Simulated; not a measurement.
## BeF2 and a variant

Base: an entry of the Crystallography Open Database (COD), its atoms then relaxed with PBE in this cell.

```cif
data_BeF2
_symmetry_space_group_name_H-M 'I-43m'
_symmetry_Int_Tables_number 217
_cell_length_a 8.5297
_cell_length_b 8.5297
_cell_length_c 8.5297
_cell_angle_alpha 90.000
_cell_angle_beta 90.000
_cell_angle_gamma 90.000
loop_
_atom_site_label
_atom_site_type_symbol
_atom_site_symmetry_multiplicity
_atom_site_Wyckoff_symbol
_atom_site_fract_x
_atom_site_fract_y
_atom_site_fract_z
Be Be 12 d 0.2500 0.5000 0.0000
F F 24 g 0.1449 0.1449 0.5392
```

One atom of each set is listed; the run and its k-mesh use a cell of 18 atoms with edges of 7.39, 7.39, 7.39 Å.

Method: Kohn–Sham DFT, PBE, plane waves and PAW, scalar-relativistic, 420 eV cutoff, Γ-centred 4×4×4 k-points, Fermi–Dirac smearing 0.02 eV.

Problem. Variant: atom 3 (Be) replaced by Zn, ions relaxed, the cell held. What happens to the gradients (10²¹ V/m²)?

Solution. 

```json
{"site": "Be1", "atoms alike": "1", "V_zz base": "-0.048", "η base": "0.00", "V_zz variant": "0.013", "η variant": "0.00"}
{"site": "Be2", "atoms alike": "4", "V_zz base": "-0.048", "η base": "0.00", "V_zz variant": "-0.085", "η variant": "0.79"}
{"site": "Be3", "atoms alike": "1", "V_zz base": "-0.048", "η base": "0.00", "V_zz variant": "Zn 0.36", "η variant": "0.00"}
{"site": "F7", "atoms alike": "4", "V_zz base": "11.08", "η base": "0.13", "V_zz variant": "10.04", "η variant": "0.45"}
{"site": "F9", "atoms alike": "4", "V_zz base": "11.08", "η base": "0.13", "V_zz variant": "11.30", "η variant": "0.10"}
{"site": "F11", "atoms alike": "4", "V_zz base": "11.08", "η base": "0.13", "V_zz variant": "10.31", "η variant": "0.23"}
```

The largest change of V_zz among the elements kept is on F7, from 11.08 to 10.04. In per cent, |V_zz| changes by -9 to +2 on F (all sites that start above 0.5). Where |V_zz| stays above 0.1, η moves most on F7, from 0.13 to 0.45. The number of symmetry-distinct sites goes from 2 to 6.

The relaxation keeps the symmetry of the start, which can hold atoms on axes and η at zero.

Run times: of two timed runs behind this (inputs of 18 atoms), the shorter took 53 s of wall time and the longer 3 min, on one thread of Arm Neoverse V1. Launch command: `dft run input.yaml --threads 1 --pin off --max-ram 3072MiB --backend cpu --events-out ev --progress --plain --runs-dir out`. The hosts were shared, so the times are rough. The program was a development build.
